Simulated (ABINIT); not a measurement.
# Ti2Ag in ABINIT: work function with PBE

Aim: the work function of Ti2Ag with PBE.

All numbers are computed with ABINIT 10.8.3 (patched build); they aren't measurements. Logs are shortened: lines on timing, memory, paths and dates and some standing lists are left out, and cuts for length are marked. The log counts tension as positive stress, the text compression.

**1. The structure**

The cell holds a slab with vacuum, 6 atoms: a = 2.945 Å, b = 2.945 Å, c = 24.968 Å, α = 90.00°, β = 90.00°, γ = 90.00°.

**2. Work function, PBE**

Contents of run.abi:

```
# Pseudopotentials
pp_dirpath "./"
pseudos "Ti.GGA_PBE-JTH.xml, Ag.GGA_PBE-JTH.xml"

# Structure
acell 3*1.0 Angstrom
rprim
     2.9453282400     0.0000000000     0.0000000000
     0.0000000000     2.9453282400     0.0000000000
     0.0000000000     0.0000000000    24.9678121088
ntypat 2
znucl 22 47
natom 6
typat 1 2 1 1 2 1
xcart
     0.0000000000     0.0000000000    14.1729459347
     2.7829318604     2.7829318604    18.0051727911
     0.0000000000     0.0000000000    21.8373996474
     2.7829318604     2.7829318604    25.3449271693
     0.0000000000     0.0000000000    29.1771540257
     2.7829318604     2.7829318604    33.0093808820
chkprim 0
chksymtnons 0
tolsym 1.0e-6

# Plane-wave basis
ecut 462.593566 eV
pawecutdg 34.0
pawxcdev 0

# k points
kptopt 1
ngkpt 9 9 1
nshiftk 1
shiftk 0.0 0.0 0.0

# Exchange and correlation
ixc 11

# Bands and occupations
nband 42
occopt 3
tsmear 0.05 eV

# SCF cycle
nstep 120
tolvrs 1.0e-9

# Output
iomode 3
prtwf 0
prteig 0
prtebands 0
enunit 1
prtvol 2
prtden 1
prtvha 1
prtvclmb 1
prtpot 1
```

Potentials or basis: JTH PAW PBE v2.0.

Command:

```bash
mpirun --bind-to none -np 4 abinit run.abi > log 2>&1
```

run.abo:

```text
.Version 10.8.3 of ABINIT
 Symmetries : space group P4/n m m (#129); Bravais tP (primitive tetrag.)
================================================================================
 Values of the parameters that define the memory need of the present run
     intxc =       0    ionmov =       0      iscf =      17    lmnmax =      18
     lnmax =       6     mgfft =     180  mpssoang =       3    mqgrid =   12385
     natom =       6  nloc_mem =       2    nspden =       1   nspinor =       1
    nsppol =       1      nsym =      16    n1xccc =       1    ntypat =       2
    occopt =       3   xclevel =       2
       mpw =        4926          nfft =      103680          nkpt =          15
Pmy_natom=         2
 PAW method is used; the additional fine FFT grid is defined by:
   mgfftf=       250    nfftf =    225000
================================================================================
================================================================================

--------------------------------------------------------------------------------
------------- Echo of variables that govern the present computation ------------
--------------------------------------------------------------------------------
 -outvars: echo values of preprocessed input variables --------
            acell      1.8897261259E+00  1.8897261259E+00  1.8897261259E+00 Bohr
              amu      4.78800000E+01  1.07868200E+02
          chkprim           0
      chksymtnons           0
             ecut      1.70000000E+01 Hartree
           enunit           1
              ixc          11
         kptrlatt        9    0    0      0    9    0      0    0    1
          kptrlen      5.00927735E+01
            natom           6
            nband          42
            ngfft          24      24     180
          ngfftdg          30      30     250
             nkpt          15
            nstep         120
             nsym          16
           ntypat           2
           occopt           3
        pawecutdg      3.40000000E+01 Hartree
         pawxcdev           0
        prtebands           0
           prteig           0
           prtpot           1
         prtvclmb           1
           prtvha           1
           prtvol           2
            prtwf           0
            rprim      2.9453282400E+00  0.0000000000E+00  0.0000000000E+00
                       0.0000000000E+00  2.9453282400E+00  0.0000000000E+00
                       0.0000000000E+00  0.0000000000E+00  2.4967812109E+01
          spgroup         129
           tolsym      1.00000000E-06
           tolvrs      1.00000000E-09
           tsmear      1.83746611E-03 Hartree
            typat      1  2  1  1  2  1
           useylm           1
           xangst     -4.8975160212E-10 -4.8975160212E-10  7.4999999949E+00
                       1.4726641195E+00  1.4726641195E+00  9.5279271130E+00
                      -4.8975160212E-10 -4.8975160212E-10  1.1555854231E+01
                       1.4726641195E+00  1.4726641195E+00  1.3411957861E+01
                      -4.8975160212E-10 -4.8975160212E-10  1.5439884979E+01
                       1.4726641195E+00  1.4726641195E+00  1.7467812097E+01
            xcart     -9.2549639772E-10 -9.2549639772E-10  1.4172945935E+01
                       2.7829318613E+00  2.7829318613E+00  1.8005172791E+01
                      -9.2549639772E-10 -9.2549639772E-10  2.1837399647E+01
                       2.7829318613E+00  2.7829318613E+00  2.5344927169E+01
                      -9.2549639772E-10 -9.2549639772E-10  2.9177154026E+01
                       2.7829318613E+00  2.7829318613E+00  3.3009380882E+01
             xred     -1.6628082244E-10 -1.6628082244E-10  3.0038675244E-01
                       4.9999999983E-01  4.9999999983E-01  3.8160841132E-01
                      -1.6628082244E-10 -1.6628082244E-10  4.6283007020E-01
                       4.9999999983E-01  4.9999999983E-01  5.3716992913E-01
                      -1.6628082244E-10 -1.6628082244E-10  6.1839158800E-01
                       4.9999999983E-01  4.9999999983E-01  6.9961324688E-01
            znucl       22.00000   47.00000

================================================================================

 chkinp: Checking input parameters for consistency.

================================================================================
== DATASET  1 ==================================================================

[... 289 lines left out ...]

 cartesian forces (eV/Angstrom) at end:
    1      0.00000000000000     0.00000000000000     0.07536106183728
    2     -0.00000000000000    -0.00000000000000    -0.12393705546234
    3     -0.00000000000000    -0.00000000000000    -0.00976874051201
    4     -0.00000000000000    -0.00000000000000     0.00976874051201
    5     -0.00000000000000    -0.00000000000000     0.12393705546234
    6     -0.00000000000000    -0.00000000000000    -0.07536106183728
 frms,max,avg= 4.8459733E-02 1.2393706E-01   0.000E+00  0.000E+00  0.000E+00 e/A
 length scales=  1.889726125908  1.889726125908  1.889726125908 bohr
              =  1.000000000000  1.000000000000  1.000000000000 angstroms
 Fermi (or HOMO) energy (eV) =   1.23002   Average Vxc (eV)=  -6.42629
 Eigenvalues (   eV  ) for nkpt=  15  k points:
 kpt#   1, nband= 42, wtk=  0.01235, kpt=  0.0000  0.0000  0.0000 (reduced coord)
 -55.95612  -55.95612  -55.68203  -55.55416  -32.40081  -32.40078  -32.07855  -31.94953
 -31.94953  -31.94953  -31.94953  -31.79857  -31.79857  -31.70410  -31.60395  -31.60395
  -5.59951   -5.30471   -4.73246   -4.72579   -4.48460   -4.26471   -3.26411   -3.26411
  -3.26348   -3.26348   -3.20371   -2.74041   -2.73997   -2.26519   -0.21368   -0.10823
   0.03788    0.55158    0.56334    1.26930    1.27084    1.56694    2.33415    2.33415
   2.40906    2.92845
 kpt#   2, nband= 42, wtk=  0.04938, kpt=  0.1111  0.0000  0.0000 (reduced coord)
 -55.95213  -55.95213  -55.67412  -55.55387  -32.39686  -32.39685  -32.07366  -31.98631
 -31.98631  -31.94642  -31.94642  -31.86058  -31.78951  -31.68068  -31.63733  -31.60653
  -5.35856   -5.09393   -4.62847   -4.61480   -4.37247   -4.17514   -3.61101   -3.48415
  -3.25273   -3.25134   -2.83212   -2.83117   -2.72646   -1.95084   -0.11098   -0.07668
   0.12602    0.68182    0.68793    1.32270    1.33016    1.63803    1.94213    2.35574
   2.45227    2.48467
 kpt#   3, nband= 42, wtk=  0.04938, kpt=  0.2222  0.0000  0.0000 (reduced coord)
 -55.94202  -55.94202  -55.65270  -55.55450  -32.38687  -32.38686  -32.07867  -32.07865
 -32.07057  -31.97345  -31.93856  -31.93856  -31.76450  -31.70951  -31.66677  -31.61514
[... 73 lines left out ...]
   2.51881    2.68010
 kpt#  14, nband= 42, wtk=  0.09877, kpt=  0.4444  0.3333  0.0000 (reduced coord)
 -55.89801  -55.89801  -55.56384  -55.55262  -32.34434  -32.34434  -32.22018  -32.22018
 -32.14729  -32.14729  -32.10562  -32.09877  -31.88760  -31.83813  -31.77057  -31.72854
  -4.58419   -4.57930   -4.31750   -4.31529   -4.07055   -4.06618   -3.59580   -3.58594
  -2.80078   -2.80002   -0.59086   -0.30931   -0.22004   -0.20544    0.25165    0.25825
   0.57709    1.01987    1.05543    1.27811    2.10450    2.30040    2.57098    2.62902
   2.78118    2.82009
 kpt#  15, nband= 42, wtk=  0.04938, kpt=  0.4444  0.4444  0.0000 (reduced coord)
 -55.89067  -55.89067  -55.55259  -55.54869  -32.33737  -32.33737  -32.21204  -32.21204
 -32.21122  -32.21122  -32.12425  -32.12170  -31.86875  -31.82318  -31.81716  -31.77432
  -4.81436   -4.81261   -4.28412   -4.28189   -4.27605   -4.27008   -3.59117   -3.58686
  -2.26623   -2.26413   -0.62389   -0.57429   -0.12705    0.05929    0.07464    0.15318
   0.66170    0.92224    1.21713    1.34957    2.41010    2.65715    2.69805    2.80733
   3.50766    3.51846
 Total charge density [el/Bohr^3]
)     Maximum=    1.4320E+00  at reduced coord.    0.0000    0.0000    0.3000
)Next maximum=    1.4320E+00  at reduced coord.    0.5000    0.5000    0.7000
)     Minimum=    2.2623E-08  at reduced coord.    0.0000    0.0000    0.0000
)Next minimum=    2.2623E-08  at reduced coord.    0.5000    0.5000    0.0000
   Integrated=    7.0000E+01

--- !EnergyTerms
iteration_state     : {dtset: 1, }
comment             : Components of total free energy in Hartree
kinetic             :  5.06717767811345E+01
hartree             :  1.12666545029595E+03
xc                  : -3.74209114627163E+01
Ewald energy        :  8.50480221133200E+02
psp_core            :  8.75733368480350E+00
local_psp           : -2.32050307456010E+03
PAW spherical_terms :  1.04048424197379E+01
internal            : -3.10944361707992E+02
'-kT*entropy'       : -3.14117797139586E-03
total_energy        : -3.10947502885963E+02
total_energy_eV     : -8.46131260325323E+03
...

--- !EnergyTermsDC
iteration_state     : {dtset: 1, }
comment             : '"Double-counting" decomposition of free energy'
band_energy         : -4.76661070880820E+01
Ewald energy        :  8.50480221133200E+02
psp_core            :  8.75733368480350E+00
xc_dc               : -1.14195976342563E+03
PAW spherical_terms :  1.94439465256682E+01
internal            : -3.10944369170045E+02
'-kT*entropy'       : -3.14117797139586E-03
total_energy_dc     : -3.10947510348017E+02
total_energy_dc_eV  : -8.46131280630605E+03
...

--- !EnergyTermsWithPAWCore
iteration_state     : {dtset: 1, }
comment             : 'Components of total free energy, including PAW core contributions'
Total energy        : -1.40474143608378E+04
Total energy DC     : -1.40474143682998E+04
Total energy (eV)   : -3.82249617930097E+05
Total energy DC (eV): -3.82249618133150E+05
...

 Cartesian components of stress tensor (hartree/bohr^3)
  sigma(1 1)=  8.70060653E-05  sigma(3 2)=  0.00000000E+00
  sigma(2 2)=  8.70060653E-05  sigma(3 1)=  0.00000000E+00
  sigma(3 3)=  1.72963673E-06  sigma(2 1)=  0.00000000E+00

-Cartesian components of stress tensor (GPa)         [Pressure= -1.7235E+00 GPa]
- sigma(1 1)=  2.55980682E+00  sigma(3 2)=  0.00000000E+00
- sigma(2 2)=  2.55980682E+00  sigma(3 1)=  0.00000000E+00
- sigma(3 3)=  5.08876695E-02  sigma(2 1)=  0.00000000E+00

== END DATASET(S) ==============================================================
================================================================================

 -outvars: echo values of variables after computation  --------
            acell      1.8897261259E+00  1.8897261259E+00  1.8897261259E+00 Bohr
           etotal     -3.1094751035E+02
            fcart      6.5763640315E-29  6.5385688360E-29  1.4655393197E-03
                      -6.8031352050E-30 -7.1810871609E-30 -2.4101919946E-03
                      -6.8031352050E-30 -7.1810871609E-30 -1.8997175697E-04
                      -6.8031352050E-30 -7.1810871609E-30  1.8997175697E-04
                      -2.2677117350E-30 -3.7795195584E-31  2.4101919946E-03
                      -4.3086522965E-29 -4.3464474921E-29 -1.4655393197E-03
            rprim      2.9453282400E+00  0.0000000000E+00  0.0000000000E+00
                       0.0000000000E+00  2.9453282400E+00  0.0000000000E+00
                       0.0000000000E+00  0.0000000000E+00  2.4967812109E+01
           strten      8.7006065262E-05  8.7006065262E-05  1.7296367321E-06
                       0.0000000000E+00  0.0000000000E+00  0.0000000000E+00
           xangst     -4.8975160212E-10 -4.8975160212E-10  7.4999999949E+00
                       1.4726641195E+00  1.4726641195E+00  9.5279271130E+00
                      -4.8975160212E-10 -4.8975160212E-10  1.1555854231E+01
                       1.4726641195E+00  1.4726641195E+00  1.3411957861E+01
                      -4.8975160212E-10 -4.8975160212E-10  1.5439884979E+01
                       1.4726641195E+00  1.4726641195E+00  1.7467812097E+01
             xred     -1.6628082244E-10 -1.6628082244E-10  3.0038675244E-01
                       4.9999999983E-01  4.9999999983E-01  3.8160841132E-01
                      -1.6628082244E-10 -1.6628082244E-10  4.6283007020E-01
                       4.9999999983E-01  4.9999999983E-01  5.3716992913E-01
                      -1.6628082244E-10 -1.6628082244E-10  6.1839158800E-01
                       4.9999999983E-01  4.9999999983E-01  6.9961324688E-01
 Calculation completed.
```

Run time: 2.2 min. Hardware: 4 MPI ranks of Arm Neoverse V1, shared host; peak memory 0.64 GiB.

What came out:

```yaml
Free_energy: -8461.3128 eV
Largest_force: 0.124 eV/Å
Band_gap_on_the_k_mesh: none (metal or under the smearing width)
Valence_electrons_inside_the_program's_atomic_spheres: Ti 10.05, 10.14; Ag 9.90
Work_function: 3.92 eV
```

Forces in eV/Å, atoms in the order of the input:
```
Ti   0.000  0.000  0.075
Ag   0.000  0.000 -0.124
Ti   0.000  0.000 -0.010
Ti   0.000  0.000  0.010
Ag   0.000  0.000  0.124
Ti   0.000  0.000 -0.075
```

Levels at points of the mesh, in eV from the Fermi level:
```csv
k point,band 31,band 32,band 33,band 34,band 35,band 36,band 37,band 38,band 39,band 40
"(0.00, 0.00, 0.00)",-1.44,-1.34,-1.19,-0.68,-0.67,0.04,0.04,0.34,1.10,1.10
```
